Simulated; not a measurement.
# TiRh under changes of volume

One of the cells (15.116 Å³/atom); the others are scaled copies at fixed shape and fractional positions:

```
CELL_PARAMETERS angstrom
3.11520 0.00000 0.00000
0.00000 3.11520 0.00000
0.00000 0.00000 3.11520
ATOMIC_POSITIONS crystal
Rh 0.00000 0.00000 0.00000
Ti 0.50000 0.50000 0.50000
```

The cell comes from a database or a generator and needn't be the stable form of this composition.

* Program: an electronic-structure code
* Functional: PBE
* Potentials or basis: built-in PAW
* Cutoff: 420 eV (not typed: the program's choice for these potentials)
* k mesh: 9 × 9 × 9
* Occupations: fermi-dirac, width 0.05 eV
* Spin: no spin polarisation

```csv
volume (Å³/atom),energy over the lowest point (meV/atom),pressure (GPa)
14.209,?,?
14.511,11.60,7.4
14.813,1.92,3.0
15.116,0.00,-0.9
15.418,5.05,-4.4
15.720,16.34,-7.5
16.023,33.22,-10.3
```

What does the run at 14.209 Å³/atom give?

Energy over the lowest point 29.96 meV/atom; pressure 12.2 GPa.

Worked out: A Birch-Murnaghan fit of order 3 (a polynomial in V^(-2/3)) to the other rows has its minimum at 15.04 Å³/atom with B0 = V·E''(V) = 188 GPa and B' = 4.6. It gives 29.99 meV/atom at 14.209 Å³/atom, against the run's 29.96, and -dE/dV = 12.2 GPa, against 12.2.

Energies are extrapolated to zero smearing.

Cost: 7 timed runs behind this (PBE single point; inputs of 2 atoms) took 0.63 to 1.8 s of wall time each (median 0.68 s), on 2 threads of Arm Neoverse V2. Launch command: `dft run input.yaml --threads 2 --pin off --max-ram 5120MiB --backend cpu --events-out ev --progress --plain --runs-dir out`. The hosts were shared, and the program was a development build.
